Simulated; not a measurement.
SiO2:

```
CELL_PARAMETERS angstrom
5.06907 0.00000 0.00000
-2.53454 4.38995 0.00000
0.00000 0.00000 8.55849
ATOMIC_POSITIONS crystal
Si 0.33333 0.66667 0.43713
Si 0.33333 0.66667 0.06287
Si 0.66667 0.33333 0.56287
Si 0.66667 0.33333 0.93713
O 0.42126 0.00000 0.00000
O 0.33333 0.66667 0.25000
O 0.66667 0.33333 0.75000
O 0.00000 0.57874 0.50000
O 0.57874 0.57874 0.00000
O 0.57874 0.00000 0.50000
O 0.42126 0.42126 0.50000
O 0.00000 0.42126 0.00000
```

The cell comes from a database or a generator and needn't be the stable form of this composition.

Base run:

```yaml
Program: an electronic-structure code
Functional: LDA
Potentials_or_basis: all-electron LAPW, scalar-relativistic
Cutoff: 518 eV
Density_cutoff: 2073 eV
Basis_error_allowed: 0.002 eV/atom
k_mesh: 6 × 6 × 3
Occupations: fermi-dirac, width 0.05 eV
Spin: no spin polarisation
```

Its results: band gap on the k mesh 5.41 eV, indirect (least direct gap 5.43 eV); pressure -1.3 GPa; largest force 0.049 eV/Å.

Question: The run is repeated on the same cell with these changes: functional from LDA to PBEsol. What comes out?

Answer: Band gap on the k mesh 5.63 eV, indirect (least direct gap 5.65 eV); pressure 2.0 GPa; largest force 0.141 eV/Å.

PBEsol binds less tightly than LDA, so the same cell stands under more pressure.

A k mesh can miss the band edges.

Not every run made on this cell is shown here.

Wall time of the runs with 12 atoms in the input: PBEsol band structure, 32 s; LDA band structure, 34 s. They ran on 8 threads of AMD EPYC 9R45 (Zen 5). Launch command: `dft run input.yaml --threads 8 --pin off --max-ram 24576MiB --backend cpu --events-out ev --progress --plain --runs-dir out`. Each time covers all that its run computed. The hosts were shared, so the times are rough. The program was a development build.
